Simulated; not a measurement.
**KBH₄: input, output and frames of a trajectory**

All numbers below come from DFT PBE+D3(BJ), scalar-relativistic, plane waves, PAW. Cutoff 420 eV, shifted (0.5, 0.5, 0.5 steps) 2×2×2 k-points, Fermi–Dirac smearing of 0.22 eV. The mesh is coarse. No spin polarisation.

18 atoms, starting at 1.10 times the perfect crystal's volume (space group F-43m, the cell as given, not relaxed at this level); Langevin thermostat at 2600 K (friction 0.005 fs⁻¹), fixed cell; 140 steps of 1 fs. The run is short and not equilibrated. The time step is on the long side.

The run converged.

Time: 110 s on 4 threads of Arm Neoverse V2 (shared host), peak memory 0.52 GiB.

Command:
```bash
dft run input.yaml --threads 4 --pin off --max-ram 5120MiB --backend cpu --events-out ev --progress --plain --runs-dir out
```

Input:
```yaml
crystal:
  lattice:
    - [0.0, 3.412436435, -3.412436435]
    - [6.8248728701, 0.0, 0.0]
    - [-3.412436435, -6.8248728701, -3.412436435]
  atoms:
    - { symbol: K, position: [0.3333333333, 0.3333333333, 0.6666666667] }
    - { symbol: K, position: [0.6666666667, 0.6666666667, 0.3333333333] }
    - { symbol: K, position: [0.0, 0.0, 0.0] }
    - { symbol: B, position: [0.0, 0.5, 0.0] }
    - { symbol: B, position: [0.3333333333, 0.8333333333, 0.6666666667] }
    - { symbol: B, position: [0.6666666667, 0.1666666667, 0.3333333333] }
    - { symbol: H, position: [0.928760505, 0.5356197475, 0.85752101] }
    - { symbol: H, position: [0.2620938383, 0.8689530808, 0.5241876767] }
    - { symbol: H, position: [0.5954271717, 0.2022864142, 0.1908543433] }
    - { symbol: H, position: [0.071239495, 0.6780987375, 0.14247899] }
    - { symbol: H, position: [0.4045728283, 0.0114320708, 0.8091456567] }
    - { symbol: H, position: [0.7379061617, 0.3447654042, 0.4758123233] }
    - { symbol: H, position: [0.786281515, 0.3931407575, 0.0] }
    - { symbol: H, position: [0.1196148483, 0.7264740908, 0.6666666667] }
    - { symbol: H, position: [0.4529481817, 0.0598074242, 0.3333333333] }
    - { symbol: H, position: [0.213718485, 0.3931407575, 0.0] }
    - { symbol: H, position: [0.5470518183, 0.7264740908, 0.6666666667] }
    - { symbol: H, position: [0.8803851517, 0.0598074242, 0.3333333333] }
basis:
  ecutwfc: 420
kpoints:
  mp_grid: { grid: [2, 2, 2], shift: [0.5, 0.5, 0.5] }
hamiltonian:
  xc: pbe
  dispersion: d3bj
scf:
  occupations: { method: fermi_dirac, width: 0.2241 }
  lower_state_search: "off"
  convergence: { dr2_threshold: 1.0e-07 }
output:
  forces: true
  stress: true
md:
  timestep: 1.0
  n_steps: 140
  ensemble: nvt_langevin
  temperature: 2600.0
  initial_velocities: maxwell_boltzmann
  seed: 43644
  friction: 0.005
```

Output (its end):
```
...
SCF converged after 7 iterations
Free energy (F): -5275.949424 eV
Harris-Foulkes:  -5275.949424 eV  (|F-HF|=8.37e-10)
Internal energy: -5275.949147 eV  (E = F + TS)
E sigma→0 (E₀):  -5275.949286 eV
Entropy (-TS):   -0.000277 eV (-0.015 meV/atom)
Fermi energy:    2.387413 eV
--- Per-component energies (eV) ---
  E_band       = -468.644907
  E_kinetic    = 1080.366470
  E_local      = -2449.369651  (includes V_loc(G=0)·N_el)
  E_nonlocal   = 91.875381
  E_hartree    = 831.442059
  E_xc         = -612.384401
  E_vxc        = -751.222953  (∫ρ·V_xc dr)
  E_paw        = -2588.273110  (= ΣΔE_a)
  E_vpaw       = -103.162918  (= ΣTr[D̂ρ^β])
  E_aug_tail   = -0.015923  (compensation charges beyond the density's cutoff)
  E_ewald      = -1628.204756
  E_disp       = -1.385216  (pairwise vdW)
  E_smearing   = -0.000277  (= −TS)
  E_closure    = 0.000000  (closes the sum)
  Σ components = -5275.949424   (vs F -5275.949424, Δ=0.00e0)
--- Forces (eV/Å), atoms counted from 1 ---
  atom   1  K     -0.35835638    -0.16792412     0.11549208
  atom   2  K     -0.32352821    -0.24204906    -1.15311715
  atom   3  K      0.65870213     0.37277680    -1.05566246
  atom   4  B      4.76225766     5.10455107     1.47810248
  atom   5  B      3.45184673     1.75257781    -0.57089317
  atom   6  B      1.97694483    -0.79732582     0.19400325
  atom   7  H     -0.93012563    -0.34073086     0.64134028
  atom   8  H     -0.23655238    -0.32157639     0.32365033
  atom   9  H      0.63621879    -1.36867695    -0.64290656
  atom  10  H     -4.58623278    -3.46434755    -0.88314159
  atom  11  H     -1.46995605    -0.43956544     0.01539019
  atom  12  H     -0.78165899     1.63434629     0.48636908
  atom  13  H      1.04596650    -0.48592235     0.92889035
  atom  14  H     -0.59769645    -1.14063680     1.18432223
  atom  15  H     -0.51454029    -0.31426403     1.29262257
  atom  16  H     -0.02795931    -1.13674239    -0.92701663
  atom  17  H     -1.79536064     1.04513247    -0.42081965
  atom  18  H     -0.90984835     0.31038913    -1.00658279
  max |Σ_I F_I| component: 1.21e-4 eV/Å
--- Stress (GPa, compression-positive) ---
        1.520618       3.244486       2.334785
        3.244486       0.999808      -0.824131
        2.334785      -0.824130       0.786459
  P = ⅓ Tr σ = 1.1023 GPa (11.023 kbar)
--- MD trajectory: 140 steps, t = 0.0 → 140.0 fs ---
  final state: T = 1902.3 K   F+E_penalty+E_count = -5275.94942450 eV   E_kin = 4.426116 eV
```

Frames along the run (Å, eV/Å; dE is the potential energy from the first frame):

```xyz
18
Lattice="0.000 3.412 -3.412 6.825 0.000 0.000 -3.412 -6.825 -3.412" Properties=species:S:1:pos:R:3:forces:R:3 pbc="T T T" time_fs=0.00 dE_eV=0.0000 T_K=2456
K     0.000   -3.412   -3.412    0.001    0.000    0.000
K     3.412    0.000   -3.412    0.001    0.000    0.000
K     0.000    0.000    0.000    0.001    0.000    0.000
B     3.412    0.000    0.000    0.027    0.000    0.000
B     3.412   -3.412   -3.412    0.027    0.000    0.000
B     0.000    0.000   -3.412    0.027    0.000    0.000
H     0.729   -2.683   -6.096   -0.336   -0.336   -0.336
H     4.142   -2.683   -2.683   -0.336   -0.336   -0.336
H     0.729    0.729   -2.683   -0.336   -0.336   -0.336
H     4.142   -0.729   -0.729   -0.336    0.336    0.336
H    -2.683   -4.142   -4.142   -0.336    0.336    0.336
H     0.729   -0.729   -4.142   -0.336    0.336    0.336
H     2.683    2.683   -2.683    0.321    0.325   -0.325
H     2.683   -4.142   -2.683    0.321    0.325   -0.325
H    -0.729   -0.729   -2.683    0.321    0.325   -0.325
H     2.683    0.729   -0.729    0.322   -0.325    0.325
H     2.683   -2.683   -4.142    0.322   -0.325    0.325
H    -0.729    0.729   -4.142    0.322   -0.325    0.325
18
Lattice="0.000 3.412 -3.412 6.825 0.000 0.000 -3.412 -6.825 -3.412" Properties=species:S:1:pos:R:3:forces:R:3 pbc="T T T" time_fs=13.00 dE_eV=2.7528 T_K=1620
K     0.187   -3.263   -3.360   -0.722   -0.055   -0.268
K     3.351   -0.089   -3.427   -0.173    0.548    0.031
K    -0.016   -0.038    0.036    0.159   -0.210   -0.754
B     3.408    0.056    0.069    2.568    0.357   -2.908
B     3.339   -3.280   -3.639    0.988   -1.063    2.718
B    -0.262   -0.068   -3.399   -3.311    0.045   -0.233
H     1.057   -2.790   -6.349   -0.971    0.269   -0.343
H     3.777   -2.284   -3.082    0.173   -0.511    0.229
H     0.243    0.764   -2.705    0.577    0.210    0.211
H     3.847   -0.890   -0.724   -0.400    1.017    0.204
H    -2.167   -4.249   -3.491   -2.837    1.464   -0.582
H     0.348   -0.686   -4.184    1.220   -0.483   -0.534
H     3.047    2.861   -2.525   -1.534   -2.154    3.356
H     2.285   -3.672   -2.741    2.334    0.184   -1.651
H    -0.945   -0.938   -2.677    0.720    1.025   -0.592
H     2.478    0.676   -0.383    0.187    0.538   -0.359
H     3.007   -2.854   -4.719   -0.289   -0.531    0.293
H    -1.189    0.552   -4.214    1.310   -0.647    1.183
18
Lattice="0.000 3.412 -3.412 6.825 0.000 0.000 -3.412 -6.825 -3.412" Properties=species:S:1:pos:R:3:forces:R:3 pbc="T T T" time_fs=25.00 dE_eV=4.2429 T_K=1153
K     0.348   -3.124   -3.300   -2.384    0.072   -0.262
K     3.274   -0.137   -3.438   -0.947    0.818   -0.006
K    -0.025   -0.067    0.031    0.181   -0.138   -1.170
B     3.401    0.052    0.157    0.684   -0.207   -0.720
B     3.323   -3.112   -3.708   -0.503   -4.264    2.669
B    -0.554   -0.112   -3.480   -4.101    1.951    2.860
H     0.864   -2.453   -6.603    0.522   -1.069    0.033
H     3.766   -2.170   -3.069    0.178   -0.988   -0.630
H    -0.085    0.643   -2.711    0.812    1.054    0.880
H     3.425   -0.754   -0.880    0.344    0.608    1.190
H    -2.681   -4.445   -3.487   -0.993    2.609   -0.206
H     0.317   -0.508   -3.998    2.526   -1.117   -2.936
H     3.129    2.951   -2.176    0.141   -0.246   -0.324
H     2.179   -3.581   -3.115    3.385    0.475   -0.199
H    -0.836   -1.016   -2.636   -0.627    0.436   -0.639
H     2.619    0.871   -0.095   -1.832    0.683   -0.347
H     2.997   -3.328   -4.813   -0.058    1.011    0.082
H    -1.643    0.731   -3.843    2.672   -1.689   -0.276
18
Lattice="0.000 3.412 -3.412 6.825 0.000 0.000 -3.412 -6.825 -3.412" Properties=species:S:1:pos:R:3:forces:R:3 pbc="T T T" time_fs=38.00 dE_eV=3.1986 T_K=1874
K     0.499   -3.004   -3.251   -0.835   -0.149   -0.422
K     3.138   -0.157   -3.426   -0.041    0.446    0.299
K    -0.090   -0.113    0.049   -0.037   -0.034   -0.152
B     3.321    0.239    0.244    1.355   -4.924    0.637
B     3.360   -3.169   -3.664    0.061    0.642    0.608
B    -0.743    0.025   -3.426   -0.287   -1.004   -4.018
H     0.980   -2.728   -6.618    0.762    1.492    0.355
H     4.336   -2.448   -3.385   -0.895    0.196    0.593
H    -0.247    0.725   -2.623    0.122    0.768    0.529
H     3.545   -0.659   -0.698   -0.922    0.744    0.462
H    -2.665   -3.989   -4.058   -0.663   -0.852   -0.668
H     0.059   -0.251   -4.408    0.485   -0.341    1.446
H     3.309    2.743   -2.072    0.122    1.153   -1.405
H     2.682   -3.693   -2.520    1.103    1.035   -2.115
H    -1.216   -1.069   -3.055    0.185    0.861    0.056
H     2.308    0.732    0.335   -1.527    1.482   -0.264
H     2.681   -2.429   -4.627    0.632   -1.492    1.659
H    -1.468    0.498   -4.542    0.380   -0.027    2.400
18
Lattice="0.000 3.412 -3.412 6.825 0.000 0.000 -3.412 -6.825 -3.412" Properties=species:S:1:pos:R:3:forces:R:3 pbc="T T T" time_fs=51.00 dE_eV=3.1330 T_K=2035
K     0.621   -2.896   -3.236   -1.199   -0.415    0.049
K     3.019   -0.169   -3.396    0.265    0.502    0.178
K    -0.182   -0.177    0.085   -0.210    0.587   -0.468
B     3.261    0.309    0.309    3.064   -2.122    0.733
B     3.572   -3.183   -3.632    2.153   -2.660    2.307
B    -0.779    0.178   -3.516    0.236   -0.235    0.249
H     0.645   -2.100   -6.487    0.283   -1.145   -0.220
H     4.516   -2.468   -3.268   -0.244   -0.640   -0.493
H    -0.638    0.951   -2.588    0.716   -0.187    0.464
H     3.282   -0.398   -0.755    0.033    0.568    0.612
H    -3.146   -3.999   -4.572    0.334    0.211    1.142
H     0.501   -0.394   -3.938   -2.262    1.236    0.311
H     3.599    2.760   -2.013   -0.624    1.588   -1.864
H     3.104   -3.766   -2.477    0.715    0.149   -1.435
H    -1.516   -0.716   -3.032    0.979    0.248   -0.458
H     2.347    0.921    0.496   -2.746    0.749    0.526
H     2.692   -2.578   -3.801   -2.640    2.535   -1.277
H    -1.542    0.950   -4.210    1.148   -0.971   -0.357
18
Lattice="0.000 3.412 -3.412 6.825 0.000 0.000 -3.412 -6.825 -3.412" Properties=species:S:1:pos:R:3:forces:R:3 pbc="T T T" time_fs=64.00 dE_eV=3.8725 T_K=1531
K     0.679   -2.813   -3.252   -0.453   -0.416   -0.159
K     2.939   -0.142   -3.360    0.598    0.885    0.239
K    -0.285   -0.256    0.110   -0.011    0.945   -0.353
B     3.197    0.369    0.408    1.910    0.733    2.741
B     3.788   -3.230   -3.471    2.525   -3.016   -1.752
B    -0.791    0.385   -3.466    1.699   -1.489    0.581
H     0.653   -2.103   -6.754   -0.886   -0.443    0.954
H     5.086   -2.854   -3.570   -2.177   -1.003   -0.169
H    -0.679    1.035   -2.451   -0.170    0.306   -0.106
H     3.067    0.016   -0.638   -0.268   -1.943   -2.895
H    -3.652   -4.402   -4.470    1.298    1.871    1.424
H     0.576    0.023   -3.646   -1.924    0.118    0.030
H     3.809    2.933   -2.115   -0.828    0.872   -1.508
H     3.653   -3.978   -2.569   -0.543    0.266    1.224
H    -1.483   -0.594   -3.059    0.764    0.350   -0.753
H     2.078    0.649    0.780    0.303    0.543    0.389
H     3.215   -2.326   -3.821   -1.636    1.414   -0.185
H    -1.123    0.925   -4.512   -0.199    0.007    0.298
18
Lattice="0.000 3.412 -3.412 6.825 0.000 0.000 -3.412 -6.825 -3.412" Properties=species:S:1:pos:R:3:forces:R:3 pbc="T T T" time_fs=76.00 dE_eV=4.5409 T_K=1246
K     0.688   -2.756   -3.277   -0.584   -0.429   -0.319
K     2.891   -0.082   -3.345    0.524    0.607    0.361
K    -0.382   -0.312    0.131    0.091    1.869   -0.659
B     3.089    0.466    0.448    1.122    1.139    0.628
B     3.903   -3.371   -3.381    3.223   -3.541   -3.507
B    -0.703    0.489   -3.364    0.262   -1.633    0.733
H     0.595   -1.972   -6.359   -1.044   -0.957   -0.605
H     5.252   -3.646   -3.950   -2.095    0.899    1.895
H    -0.662    1.181   -2.373   -0.064   -0.727    0.100
H     2.828   -0.205   -0.517   -0.865    0.726   -1.542
H    -3.145   -4.162   -4.569   -0.762    0.850    2.925
H     0.308   -0.050   -3.687    1.748    0.052   -0.003
H     3.719    2.924   -2.694    1.102   -1.070    1.629
H     3.792   -3.534   -2.217   -0.257   -1.160    0.491
H    -1.213   -0.587   -3.270   -1.043   -0.327    0.516
H     2.226    0.703    1.277    0.075   -0.081   -0.535
H     3.666   -2.301   -3.558   -0.609    2.701   -1.014
H    -1.027    0.908   -4.391   -0.824    1.081   -1.093
18
Lattice="0.000 3.412 -3.412 6.825 0.000 0.000 -3.412 -6.825 -3.412" Properties=species:S:1:pos:R:3:forces:R:3 pbc="T T T" time_fs=89.00 dE_eV=4.7983 T_K=1388
K     0.632   -2.722   -3.311   -0.113   -0.017   -0.279
K     2.853    0.030   -3.301    0.772    0.285    0.394
K    -0.462   -0.317    0.163    0.397    1.148    0.416
B     3.071    0.543    0.489   -2.043    3.641   -0.847
B     4.194   -3.579   -3.338    0.165    0.742    2.478
B    -0.625    0.322   -3.286   -0.455   -0.399    4.280
H     0.315   -1.801   -6.741    0.044   -1.156    0.716
H     5.551   -3.779   -2.784   -3.333    0.031   -1.520
H    -0.626    0.781   -2.080   -0.094    0.003   -0.658
H     2.180    0.744   -0.499    0.993   -1.363    0.749
H    -3.537   -4.382   -3.525    0.849   -0.961   -1.633
H     0.473    0.247   -3.393    2.947   -0.825   -0.970
H     3.741    3.069   -2.602    0.732   -1.578   -0.229
H     3.504   -3.659   -2.236    0.471    1.220    0.316
H    -1.359   -0.529   -3.176   -0.765   -2.263   -0.240
H     2.330    0.904    1.462    0.824   -0.301   -0.674
H     3.899   -2.479   -3.920    0.352   -0.730    0.415
H    -1.084    1.112   -3.845   -1.742    2.524   -2.713
18
Lattice="0.000 3.412 -3.412 6.825 0.000 0.000 -3.412 -6.825 -3.412" Properties=species:S:1:pos:R:3:forces:R:3 pbc="T T T" time_fs=102.00 dE_eV=4.2851 T_K=1646
K     0.575   -2.748   -3.364   -0.197   -0.648    0.276
K     2.865    0.129   -3.249    0.628    0.195    0.231
K    -0.534   -0.278    0.243    0.155    0.030    0.622
B     3.047    0.677    0.492   -0.083   -1.141   -0.948
B     4.161   -3.744   -3.124    3.022    0.887   -0.587
B    -0.641    0.162   -3.116    0.723   -1.314    2.787
H     0.723   -2.205   -6.730   -0.839    0.324   -0.399
H     5.401   -4.048   -2.403   -2.368    1.332   -1.084
H    -0.598    0.439   -1.874   -0.002    0.020   -1.512
H     1.935    0.540   -0.378    1.983    0.676    1.130
H    -2.642   -4.865   -3.568   -1.675   -0.406    0.565
H     0.364    0.196   -3.679    2.199    0.359   -0.583
H     3.453    2.853   -3.052   -0.234    0.511    0.944
H     3.421   -2.878   -2.536   -0.073   -1.019   -0.146
H    -0.965   -0.922   -3.420   -0.735   -1.009    0.419
H     2.786    1.230    1.623   -0.026   -1.141   -1.541
H     4.490   -3.227   -4.288   -0.273    0.113    1.322
H    -1.263    0.774   -3.783   -2.204    2.230   -1.495
18
Lattice="0.000 3.412 -3.412 6.825 0.000 0.000 -3.412 -6.825 -3.412" Properties=species:S:1:pos:R:3:forces:R:3 pbc="T T T" time_fs=115.00 dE_eV=3.1222 T_K=2286
K     0.589   -2.817   -3.388   -0.126   -0.696    0.101
K     2.929    0.247   -3.177    0.242    0.055    0.118
K    -0.548   -0.253    0.378    0.156   -0.524    0.128
B     3.155    0.653    0.344   -1.852   -1.328    0.345
B     4.142   -3.904   -3.034    1.187    0.864    0.349
B    -0.677   -0.012   -3.149    1.118    1.664    2.498
H     0.682   -2.272   -7.102    0.089    0.123    0.350
H     4.498   -3.607   -1.799   -0.348   -0.689   -1.767
H    -0.681    0.639   -2.004    0.074   -0.561   -0.947
H     2.166    0.492   -0.714    1.366    0.160    1.999
H    -3.205   -5.011   -3.173    0.556    0.666   -0.023
H     0.355    0.376   -3.690    0.276   -0.445   -0.268
H     3.429    2.805   -2.647    0.001    1.428   -0.559
H     3.281   -3.108   -3.263   -1.174    0.988   -0.302
H    -0.914   -1.131   -2.918    0.078   -0.934    0.155
H     2.672    1.267    1.494    0.795   -0.731   -2.464
H     5.071   -3.521   -3.938   -1.287   -0.956    1.292
H    -1.557    0.395   -3.741   -1.151    0.914   -1.006
18
Lattice="0.000 3.412 -3.412 6.825 0.000 0.000 -3.412 -6.825 -3.412" Properties=species:S:1:pos:R:3:forces:R:3 pbc="T T T" time_fs=127.00 dE_eV=3.8735 T_K=1984
K     0.605   -2.894   -3.406   -0.438   -0.292    0.092
K     2.993    0.347   -3.056    0.227    0.115    0.159
K    -0.552   -0.234    0.497    0.405   -0.152   -0.347
B     3.237    0.525    0.179   -1.983    1.974   -0.525
B     4.013   -3.999   -2.934    1.183   -0.844   -6.337
B    -0.708   -0.040   -3.194    1.473    3.730    1.239
H     0.568   -2.351   -7.483    0.079   -0.121    0.264
H     3.712   -3.478   -2.081   -0.108    3.611    4.804
H    -0.824    0.870   -2.149    0.211   -0.965   -1.356
H     2.188    0.156   -0.478    0.889   -0.622    0.485
H    -3.555   -4.824   -2.707   -0.919   -2.416    0.071
H     0.506    0.338   -3.714   -1.423   -1.092    0.605
H     3.813    3.243   -2.470    0.185   -1.027    0.269
H     3.192   -3.402   -3.778    0.715   -0.019    0.047
H    -0.961   -0.948   -2.522    0.299   -1.728    0.209
H     2.556    1.469    0.783    1.641   -1.367   -0.090
H     5.185   -4.349   -3.482   -2.314    1.240    0.986
H    -1.557    0.268   -3.960   -0.122   -0.026   -0.576
18
Lattice="0.000 3.412 -3.412 6.825 0.000 0.000 -3.412 -6.825 -3.412" Properties=species:S:1:pos:R:3:forces:R:3 pbc="T T T" time_fs=140.00 dE_eV=4.0260 T_K=1902
K     0.585   -3.020   -3.420   -0.358   -0.168    0.115
K     3.088    0.463   -2.921   -0.324   -0.242   -1.153
K    -0.553   -0.247    0.564    0.659    0.373   -1.056
B     3.240    0.428   -0.093    4.762    5.105    1.478
B     3.643   -3.996   -2.969    3.452    1.753   -0.571
B    -0.710    0.042   -3.157    1.977   -0.797    0.194
H     0.626   -2.606   -7.817   -0.930   -0.341    0.641
H     3.632   -2.864   -2.429   -0.237   -0.322    0.324
H    -0.934    1.043   -2.398    0.636   -1.369   -0.643
H     2.563   -0.363    0.013   -4.586   -3.464   -0.883
H    -3.738   -4.813   -2.348   -1.470   -0.440    0.015
H     0.457   -0.346   -3.776   -0.782    1.634    0.486
H     4.014    3.211   -2.864    1.046   -0.486    0.929
H     3.672   -3.571   -4.187   -0.598   -1.141    1.184
H    -0.676   -1.013   -2.592   -0.515   -0.314    1.293
H     3.047    1.432    0.712   -0.028   -1.137   -0.927
H     4.896   -4.473   -2.764   -1.795    1.045   -0.421
H    -1.499   -0.185   -3.975   -0.910    0.310   -1.007
```